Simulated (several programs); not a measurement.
## What each method gives for Ba2HN (R-3m)

Measured values to be reproduced:
- volume: 23.97 Å³ an atom (293 K; Crystallography Open Database)

Ba2HN (from a published structure, hydrogen sites as listed), relaxed with r2SCAN in the unnamed code, was computed with several methods. The symmetry is R-3m (No. 166, trigonal); a = 4.008 Å, c = 20.719 Å in the conventional setting, 24.02 Å³ an atom. Around Ba lie 3 N at 2.76 Å and 3 H at 3.03 Å; around H lie 6 Ba at 3.03 Å; around N lie 6 Ba at 2.76 Å. Spin-unpolarised calculation; the starting structure is a published one, and the numbers are computed.

Space group R-3m:H (No. 166). a = 4.008 Å, b = 4.008 Å, c = 20.719 Å, α = 90.00°, β = 90.00°, γ = 120.00°

| atom | site | symmetry | x | y | z |
| --- | --- | --- | --- | --- | --- |
| Ba | 6c | 3m | 0.0000 | 0.0000 | 0.2391 |
| H | 3a | -3m | 0.0000 | 0.0000 | 0.0000 |
| N | 3b | -3m | 0.3333 | 0.6667 | 0.1667 |

Gaps and times are for a single point on this cell; volume and bulk modulus come from each method's own relaxation or energy curve at fixed shape, which is too stiff where a cell has free coordinates or axes. Times are rough, from shared hosts (Intel Xeon Platinum 8559C; NVIDIA H100 80GB HBM3). A dagger marks a closed or tiny gap in a crystal that DFT finds insulating: a failure of the method or a wrong SCF state. A double dagger marks a value from a curve with shape and coordinates held. PM6 (MOPAC), PM7 (MOPAC) treat a cluster of cells at its zone centre, which samples few k points: where these miss a band edge, the gap comes out too large for that reason alone. Gaps from k meshes are read at a limited set of points (mesh, symmetry points, PBE's band edges), so each method's own least gap may be somewhat smaller. xTB and the PM methods were fitted mostly to molecules, and can miss a solid's gap by electronvolts. Minimal bases can be far off for gaps. Times of the plane-wave ladder aren't listed, since it ran on unlike processors and cards. Curves at held shape can't give the bulk modulus of a layered or molecular crystal, so none is listed. GLLB-SC's gap includes the derivative discontinuity. G0W0 is at finite bands, cutoff and mesh. d marks a direct gap, i an indirect one (no mark: not told apart), a dash a value that wasn't computed or didn't pass its checks.

| method | kind | gap (eV) | own volume (Å³/atom) | bulk modulus (GPa) | atoms computed | processor time |
| --- | --- | --- | --- | --- | --- | --- |
| light PBE (260 eV and a coarse mesh) | light plane-wave | 1.09 i | – | – | 4 | 0.92 s |
| PM7 (MOPAC) | semi-empirical | 2.13 | – | – | cluster | – |
| PBE | semilocal | 1.10 i | 24.22 | – | 4 | – |
| r2SCAN | semilocal | 1.35 i | 24.02 | – | 4 | – |
| G0W0@r2SCAN (180 eV screening cutoff) | many-body | 1.87 | – | – | 4 | – |
| G0W0@PBE (260 eV screening cutoff) | many-body | 1.85 | – | – | 4 | – |
| GLLB-SC (GPAW) | model potential | 2.76 | – | – | 4 | – |
| PBE/SZV (CP2K) | small basis | overlap 0.15† | – | – | 4 | – |
| PBE/single zeta (GPAW) | small basis | overlap 0.03† | – | – | 4 | – |
| PBE/DZVP (CP2K) | small basis | 1.30 i | 24.62‡ | – | 4 | – |
| PM6 (MOPAC) | semi-empirical | 2.49 | – | – | cluster | – |

Against r2SCAN (1.35 eV) and with closed or daggered gaps left aside, the nearest gap at the points sampled is that of PBE/DZVP (CP2K) (-0.05 eV) and the farthest that of GLLB-SC (GPAW) (+1.41 eV). r2SCAN is only a yardstick of convenience: semilocal gaps usually lie below measured ones, which GLLB-SC and hybrids aim to mend.

Volumes against r2SCAN's: PBE +0.8 %.

Runs without a result: GFN1-xTB (tblite) (single point), GFN2-xTB (tblite) (single point).

Comparison with experiment:
- Volume, measured 23.97 Å³ an atom: PBE +1.0 %, r2SCAN +0.2 %.
The calculations are for a static lattice; samples hold vibrations, temperature and, in optical gaps, excitons. A measured value is shown where most reports agree with it, and only for the quantities listed.

Spin-orbit coupling is left out.
